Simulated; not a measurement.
# Te2Mo (P6_3/mmc): SCF with some post-processing from a Python script

Wanted for Te2Mo (P6_3/mmc): an SCF with some post-processing.

Computed with an electronic-structure code, driven from Python. Level of theory: DFT PBE, plane waves, PAW.

**Measured values to compare with.**

Refinement of the X-ray pair distribution function of a ground, Te-flux-grown powder at 300 K gives a = 3.5186 Å and c = 13.9631 Å [11]. The smallest, indirect gap was measured in three ways on crystals grown by chemical vapour transport: 0.83 ± 0.05 eV from the threshold voltages of ionic-liquid-gated flakes at 270 K, 0.88 ± 0.05 eV from the extrapolated optical absorption edge at room temperature, and 0.96 ± 0.02 eV from tunnelling band onsets at 77 K [3]. The errors stand for band tails, the unknown energy of the phonon involved and sample-to-sample scatter, respectively [3]. Cooling widens the gap, which may explain part of the higher tunnelling value. Ellipsometry on exfoliated multilayers places the A exciton at 1.062 eV [10]; this is a bound state, so it lies below the direct quasiparticle gap. At 1550 nm the refractive index is about 4.84 in-plane and 3.3 out-of-plane [10], the latter being harder to determine by this technique. Photoemission from bulk-like flakes at 30–40 K gives a valence-band splitting at K of 252 meV, larger than in the monolayer and bilayer [8]. The splitting contains both spin-orbit and interlayer coupling, so a scalar-relativistic calculation is no match for it. The hole mass fitted at K along Γ–K is 1.56 m₀, about 2.5 times the value calculated in the same paper [8]; it depends on the fit range and should be used with caution.

Room-temperature Raman spectra of commercial crystals show E₂g² at 26.9, E₁g at 119.6 (edge plane only), A₁g at 173.3 and E₂g¹ at 234.0 cm⁻¹ with 632.8 nm excitation [1]. With 488 nm excitation, A₁g is at 174.47 cm⁻¹ and the high-frequency in-plane mode, there labelled E₂g², at 235.80 cm⁻¹ [2]; the two sets thus differ by 1–2 cm⁻¹. Bands at 143.3, 183.4, 201.7 and 207.4 cm⁻¹ are assigned to second-order processes at M [1] and are not zone-centre frequencies. The silent bulk modes B₂g (40.3 cm⁻¹), E₂u (117.2 cm⁻¹) and B₁u (168.9 cm⁻¹) are derived from a force-constant fit to N-layer Raman data [4]. The infrared-active E₁u mode appears at 235 cm⁻¹ in absorption spectra taken under pressure [5]. Resistivity indicates metallization at 15 GPa [6]. Muon spin rotation finds a local field that saturates at 200 mT at low temperature, read as long-range magnetic order below about 40 K [11]. A later study concludes that the host has no intrinsic magnetic order and that the signal comes from a magnetic muonium state [7]; on that reading the field does not describe the undisturbed crystal. In a few-layer film on sapphire with Te:Mo = 1.91, the Mo 3d₅/₂ and 3d₃/₂ binding energies are 227.8 and 230.9 eV, and those of Te 3d₅/₂ and 3d₃/₂ are 572.4 and 582.8 eV [9]. The separation of the two 3d₅/₂ levels, 344.7 eV [9], does not depend on the energy reference and is the safer quantity to compare.

Sources

[1] "Polarization analysis of first- and second-order Raman scattering from MoTe$_2$ single crystal" (2016, arXiv:1612.06218)
[2] "MBE growth of 2H-MoTe2 and 1T'-MoTe2 on 3D substrates" (2017, arXiv:1705.00651)
[3] "Surface transport and band gap structure of exfoliated 2H-MoTe$_2$ crystals" (2014, arXiv:1407.1219)
[4] "Unified description of the optical phonon modes in $N$-layer MoTe$_2$" (2015, arXiv:1509.02823)
[5] "Broadband infrared study of pressure-tunable Fano resonance and metallization transition in 2H-MoTe2" (2022, doi:10.1038/s41598-022-22089-0)
[6] "Superconductivity in Weyl Semimetal Candidate MoTe2" (2015, arXiv:1508.03502)
[7] "Hydrogen-impurity induced unconventional magnetism in semiconducting molybdenum ditelluride" (2022, arXiv:2206.03051)
[8] "Direct Measurement of the Electronic Structure and band gap nature of atomic-layer-thick 2H-MoTe2" (2020, arXiv:2001.05894)
[9] "Structural and Electrical Properties of MoTe$_2$ and MoSe$_2$ Grown by Molecular Beam Epitaxy" (2016, arXiv:1603.02656)
[10] "Optical Constants of Several Multilayer Transition Metal Dichalcogenides Measured by Spectroscopic Ellipsometry in the 300–1700 nm Range: High Index, Anisotropy, and Hyperbolicity" (2022, doi:10.1021/acsphotonics.2c00433)
[11] "Magnetism in Semiconducting Molybdenum Dichalcogenides" (2017, arXiv:1711.05392)

Compared below:

“Broadband infrared study of pressure-tunable Fano resonance and metallization transition in 2H-MoTe2”, 2022, pmc:9569381 quotes, for a bulk crystal of Te2Mo at 300 K: band gap 0.88 ± 0.05 eV (indirect).

The results are compared with them further down.

### 1 The system

The structure is hexagonal, space group P6_3/mmc (No. 194). The conventional cell has a = 3.518 Å, b = 3.518 Å, c = 13.974 Å, α = 90.00°, β = 90.00°, γ = 120.00°. Te (site symmetry 3m) is surrounded by 3 Mo at 2.72 Å. Mo (site symmetry -6m2) is surrounded by 6 Te at 2.72 Å.

The script holds or builds the structure itself.

### 2 Script

run_analyse.py

```python
"""One SCF of Te2Mo and its post-processing."""

from collections import Counter
from pathlib import Path

import dft
from ase.data import atomic_numbers
import numpy as np
from pymatgen.core import Structure
import spglib


def main() -> None:
    structure = (
        dft.Lattice.of((3.5182, 0.0, 0.0), (-1.7591, 3.04685, 0.0), (0.0, 0.0, 13.9736))
        .atom("Te", (1 / 3, 2 / 3, 0.621))
        .atom("Te", (2 / 3, 1 / 3, 0.121))
        .atom("Te", (1 / 3, 2 / 3, 0.879))
        .atom("Te", (2 / 3, 1 / 3, 0.379))
        .atom("Mo", (1 / 3, 2 / 3, 0.25))
        .atom("Mo", (2 / 3, 1 / 3, 0.75))
    )

    calculation = (
        structure.calculation()
        .functional("pbe")
        .pseudopotentials("paw")
        .basis(34 * dft.Ry)
        .kpoints(9, 9, 2)  # sampling of the Brillouin zone
        .occupations("cold", width=0.15)
        .compute(populations=True, density_of_states={"energy_step": 0.05}, density=True, electron_localization_function=True, output_files={"volumetric_format": "npy"})
    )
    planned = calculation.session().plan(threads=1)
    facts = planned.describe()
    print("plan:", facts["n_bands"], "bands,", len(facts["kpoints_frac"]), "k-points, plane waves", facts["n_pw_range"], "grid", facts["fft_dense"])
    outcome = planned.execute()
    r = outcome.report

    print(f"free energy      {r['free_energy_ev']:.5f} eV")
    print(f"per atom         {r['free_energy_ev'] / len(outcome.lattice.sites):.5f} eV")
    print(f"SCF iterations   {r['n_iterations']}  (converged: {r['converged']})")

    files = Path(outcome.write_results("tables"))
    print((files / "populations.tsv").read_text())

    spg_cell = (outcome.lattice.cell_ang, [s.position_frac for s in outcome.lattice.sites], [atomic_numbers[s.symbol] for s in outcome.lattice.sites])
    # the group found depends on the tolerance
    for tolerance in (1e-5, 1e-3, 1e-1):
        print(f"symprec {tolerance:g} A: {spglib.get_spacegroup(spg_cell, symprec=tolerance)}")
    print("operations used by the run:", r["n_symmetry_ops"])

    final = Structure(outcome.lattice.cell_ang, [s.symbol for s in outcome.lattice.sites], [s.position_frac for s in outcome.lattice.sites])
    print(final)

    dos = outcome.density_of_states()
    energy = np.asarray(dos.energies_ev) - dos.fermi_ev
    states, count = np.asarray(dos.spin_summed_g_bin_mean_per_ev), np.asarray(dos.spin_summed_integrated)
    g_fermi = float(np.interp(0.0, energy, states))
    print(f"g(E_F) = {g_fermi:.3f} states/eV per cell")
    # Sommerfeld coefficient of bare band electrons: pi^2 k_B^2 g / 3
    gamma = np.pi ** 2 / 3 * 8.617333e-5 ** 2 * g_fermi * 96485.33e3 / len(outcome.lattice.sites)
    print(f"bare Sommerfeld coefficient {gamma:.2f} mJ/(mol of atoms K^2)")
    for low, high in ((-10, -6), (-6, -3), (-3, 0), (0, 3)):
        print(f"states between {low} and {high} eV: {np.interp(high, energy, count) - np.interp(low, energy, count):.3f}")

    # ELF is 0.5 in a uniform gas and nears 1 where pairs localise
    folder = Path(outcome.write_results("elf"))
    elf = np.load(folder / "elf.npy")
    peak = np.unravel_index(elf.argmax(), elf.shape)
    print(f"largest ELF {elf.max():.3f} at grid fractions", np.round(np.array(peak) / elf.shape, 3))
    for level in (0.2, 0.5, 0.7, 0.8, 0.9):
        print(f"share of the cell with ELF over {level}: {np.mean(elf > level):.3f}")

    # first shell of each atom, within 15 % of its shortest distance
    shortest = {}
    for site, neighbours in zip(final, final.get_all_neighbors(5.0)):
        for other in neighbours:
            pair = "-".join(sorted((site.specie.symbol, other.specie.symbol)))
            shortest[pair] = min(shortest.get(pair, 9e9), other.nn_distance)
    for pair, distance in sorted(shortest.items(), key=lambda item: item[1]):
        print(f"shortest {pair:6s} {distance:.4f} A")


if __name__ == "__main__":
    main()
```

### 3 The calls as engine input

The engine receives this input:

```yaml
crystal:
  lattice:
    - [3.5182, 0.0, 0.0]
    - [-1.7591, 3.04685, 0.0]
    - [0.0, 0.0, 13.9736]
  atoms:
    - { symbol: Te, position: [0.3333333333333333, 0.6666666666666666, 0.621] }
    - { symbol: Te, position: [0.6666666666666666, 0.3333333333333333, 0.121] }
    - { symbol: Te, position: [0.3333333333333333, 0.6666666666666666, 0.879] }
    - { symbol: Te, position: [0.6666666666666666, 0.3333333333333333, 0.379] }
    - { symbol: Mo, position: [0.3333333333333333, 0.6666666666666666, 0.25] }
    - { symbol: Mo, position: [0.6666666666666666, 0.3333333333333333, 0.75] }
basis:
  ecutwfc: 462.593566181796
kpoints:
  mp_grid:
    grid: [9, 9, 2]
hamiltonian:
  xc: pbe
  pseudopotentials:
    kind: paw
scf:
  occupations:
    method: cold
    width: 0.15
output:
  write_density: true
  volumetric_format: npy
  populations: true
  elf: true
  dos:
    de: 0.05
```

### 4 Running it

Started as:

```bash
$ python run_analyse.py
```

Output:

```text
plan: 56 bands, 24 k-points, plane waves [3355, 3421] grid [25, 25, 100]
free energy      -37833.39834 eV
per atom         -6305.56639 eV
SCF iterations   9  (converged: True)
# site	symbol	l	j	q
# orbitals = lowdin
# n_electrons = 92.000000
# spilling = 0.004270
0	Te	0_5S	-	1.805588
0	Te	1_5P	-	4.067483
0	Te	2_4D	-	9.997750
1	Te	0_5S	-	1.805588
1	Te	1_5P	-	4.067483
1	Te	2_4D	-	9.997750
2	Te	0_5S	-	1.805588
2	Te	1_5P	-	4.067483
2	Te	2_4D	-	9.997750
3	Te	0_5S	-	1.805588
3	Te	1_5P	-	4.067483
3	Te	2_4D	-	9.997750
4	Mo	0_4S	-	1.973888
4	Mo	0_5S	-	0.555647
4	Mo	1_4P	-	5.995101
4	Mo	2_4D	-	5.537292
5	Mo	0_4S	-	1.973888
5	Mo	0_5S	-	0.555647
5	Mo	1_4P	-	5.995101
5	Mo	2_4D	-	5.537292

symprec 1e-05 A: P6_3/mmc (194)
symprec 0.001 A: P6_3/mmc (194)
symprec 0.1 A: P6_3/mmc (194)
operations used by the run: 24
Full Formula (Te4 Mo2)
Reduced Formula: Te2Mo
abc   :   3.518200   3.518200  13.973600
angles:  90.000000  90.000000 120.000000
pbc   :       True       True       True
Sites (6)
  #  SP           a         b      c
---  ----  --------  --------  -----
  0  Te    0.333333  0.666667  0.621
  1  Te    0.666667  0.333333  0.121
  2  Te    0.333333  0.666667  0.879
  3  Te    0.666667  0.333333  0.379
  4  Mo    0.333333  0.666667  0.25
  5  Mo    0.666667  0.333333  0.75
g(E_F) = 0.000 states/eV per cell
bare Sommerfeld coefficient 0.00 mJ/(mol of atoms K^2)
states between -10 and -6 eV: 0.165
states between -6 and -3 eV: 13.606
states between -3 and 0 eV: 14.229
states between 0 and 3 eV: 14.087
largest ELF 0.785 at grid fractions [0.6  0.32 0.03]
share of the cell with ELF over 0.2: 0.706
share of the cell with ELF over 0.5: 0.268
share of the cell with ELF over 0.7: 0.037
share of the cell with ELF over 0.8: 0.000
share of the cell with ELF over 0.9: 0.000
shortest Mo-Te  2.7157 A
shortest Te-Te  3.5182 A
shortest Mo-Mo  3.5182 A
```

Run time: 16 s. Hardware: 1 thread of Arm Neoverse V2, shared host; peak memory 0.55 GiB.

Lines on the test bed's own set-up are left out of the output.

### 5 What the engine kept of the run

The report of the run holds:

```tsv
item	value
SCF cycles in all	9
k-points solved	24
plane waves	3421
bands	56
valence electrons	92
free energy (eV)	-37833.39834
Fermi level (eV)	12.930
lowest empty less highest filled level on the mesh, by band count (eV)	0.783
```

### 6 Density of states

From dos.tsv among the run's results, states per cell in windows of 2 eV from the Fermi level (on a coarse mesh the curve is spiky, and it ends where the bands solved end):

```tsv
from	to	states
-10	-8	0.00
-8	-6	0.18
-6	-4	8.15
-4	-2	11.69
-2	0	7.98
0	2	9.97
2	4	6.44
4	6	2.72
6	8	0.87
```

### 7 Real-space pictures

Density in a lattice plane of the grid's cell (edges 3.52 and 13.97 Å, at 0.333 of the third edge), which holds Te and Mo.

Values in e/Å³, 12 rows by 6 columns:
```
0.25 0.38 0.25 0.11 0.07 0.11
0.33 0.37 0.33 0.32 0.37 0.31
0.32 0.17 0.32 3.94 6.39 3.93
0.33 0.37 0.33 0.32 0.37 0.31
0.25 0.38 0.25 0.11 0.07 0.11
0.05 0.04 0.05 0.07 0.09 0.07
0.25 0.09 0.25 1.36 5.87 1.36
0.33 0.18 0.33 0.96 3.47 0.96
0.32 0.53 0.32 0.20 0.18 0.20
0.33 0.18 0.33 0.96 3.47 0.96
0.25 0.09 0.25 1.36 5.87 1.36
0.05 0.04 0.05 0.07 0.09 0.07
```
Columns run along the first of these edges and rows up along the second, over one cell in 6 and 12 even steps from the bottom left corner. Atoms in the plane (fractional): Te at (0.67, 0.12), Te at (0.67, 0.38), Mo at (0.67, 0.75).

ELF in the same plane.

Ten even steps from '0' (0.01) to '9' (0.74):
```
696101
777414
767424
464595
242939
464595
767424
777414
696101
010252
606989
727404
737404
414757
232222
414757
737404
727404
606989
010252
```
Columns run along the first of these edges and rows up along the second, over one cell in 6 and 20 even steps from the bottom left corner. Atoms in the plane (fractional): Te at (0.67, 0.12), Te at (0.67, 0.38), Mo at (0.67, 0.75).

Both are smooth fields of the valence electrons: close to the nuclei they are not physical.

Maxima of ELF outside the ion cores: 0.79 beside Te, off the lines to its neighbours, 1.3 Å from Te; 0.64 on the Te–Mo line, 1.2 Å from Te.

### 8 Summary of results

| quantity | value |
| --- | --- |
| free energy | -37833.3983 eV (-6305.5664 eV/atom) |
| gap on the mesh | 0.78 eV |
| highest ELF outside the cores | 0.79, beside Te, off the lines to its neighbours |

**Reading.** On the mesh the gap is 0.78 eV; the true edges may lie between its points. A measured gap of Te2Mo is 0.88 eV (indirect; 300 K; quoted in “Broadband infrared study of pressure-tunable Fano resonance and metallization transition in 2H-MoTe2”, 2022, pmc:9569381); the calculated 0.78 eV misses it by -11.1 %. 2 values of this kind are on record (0.88 to 0.96 eV); this one was drawn at random among those near their median, those with a stated uncertainty first. Semilocal functionals underestimate gaps, which is the main cause of such a shortfall; excitons and temperature, left out, lower measured gaps and so can't explain it. Reading the output:
- Along an axis with an odd division the mesh misses the point at one half; a gap read on a finite mesh is an upper bound on this functional's gap.
- An opening on this mesh may only mean that it misses a point where bands touch.
- The crystal has a gap of about 0.78 eV on the mesh; bins of finite width blur the band edges.
- The fields are valence quantities on the plane-wave grid; their values near the nuclei depend on the potentials.
- The computed bands are complete only to about 3.8 eV above the Fermi level; beyond that the density of states is undercounted.
